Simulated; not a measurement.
## ZrMnF₆: competing structures

The calculation used DFT PBE, scalar-relativistic, plane waves, PAW. All cells share a 420 eV cutoff and Γ-centred k meshes spaced at most 0.3 Å⁻¹ (0.19 for metals, 2π included).

All energies are static (0 K, no zero-point motion). Larger cells and other orderings weren't all tried, so the list isn't exhaustive. Compounds of this kind are mostly antiferromagnets with correlated d electrons. The runs began with parallel moments and used no Hubbard U, so such a phase can lie too high, and one that is known to be stable (NiO, say) can come out unstable. Magnetic atoms first started from parallel or listed moments, and other orders weren't tried. The functional can misorder magnetic and non-magnetic phases.

```
#                    started from      space group  atoms  V (Å³/atom)  ΔE (meV/atom)  gap on mesh (eV)  net m per atom / largest site m (μB)
1                   database cell  Fm-3m (No. 225)      8         17.9              0              2.62                           0.62 / 4.22
2  sites of a reported KAsF6 cell   R-3m (No. 166)      8         11.5            618              0.14                           0.62 / 3.94
```

The lowest structure: Space group Fm-3m (No. 225), cubic, a = 8.308 Å. Around Zr lie 6 F at 2.03 Å; Mn is coordinated by 6 F at 2.13 Å; around F lie 1 Zr at 2.03 Å and 1 Mn at 2.13 Å. Its energy against the elements is -3.241 eV/atom. Formation energies are uncorrected and refer to the lowest elemental structures computed at the same level (F₂ as a molecule).

```xyz
8
Lattice="0.0000 4.1539 4.1539 4.1539 0.0000 4.1539 4.1539 4.1539 0.0000" Properties=species:S:1:pos:R:3 pbc="T T T"
Zr    4.1539    4.1539    4.1539
Mn    0.0000    0.0000    0.0000
F     2.1274    4.1539    4.1539
F     6.1805    4.1539    4.1539
F     4.1539    2.1274    4.1539
F     4.1539    6.1805    4.1539
F     4.1539    4.1539    2.1274
F     4.1539    4.1539    6.1805
```

The second: Space group R-3m (No. 166), trigonal, a = 6.519 Å, c = 7.483 Å. Zr has 6 F at 2.25 Å and 6 F at 2.83 Å; around Mn lie 6 F at 2.04 Å; around F lie 1 Mn at 2.04 Å, 1 Zr at 2.25 Å and 3 F at 2.25–2.38 Å (next F at 2.63 Å).

Run times: 8 of the runs behind this (inputs of 2 to 29 atoms) took 3.8 s to 5 min of wall time each (median 82 s), on 1 to 10 threads of Arm Neoverse V1 or Intel Xeon Platinum 8259CL (Skylake/Cascade Lake), where recorded. For example: PBE relaxation (2 atoms), 25 s on one thread; PBE cell relaxation (4 runs, 2 to 20 atoms), 69 s to 5 min each on 1 to 4 threads. Launch command of the longest: `dft run input.yaml --threads 1 --pin off --max-ram 2560MiB --backend cpu --events-out ev --progress --plain --runs-dir out`. The times give a sense of scale, and aren't a controlled comparison. Some hosts were shared, and the program was a development build.
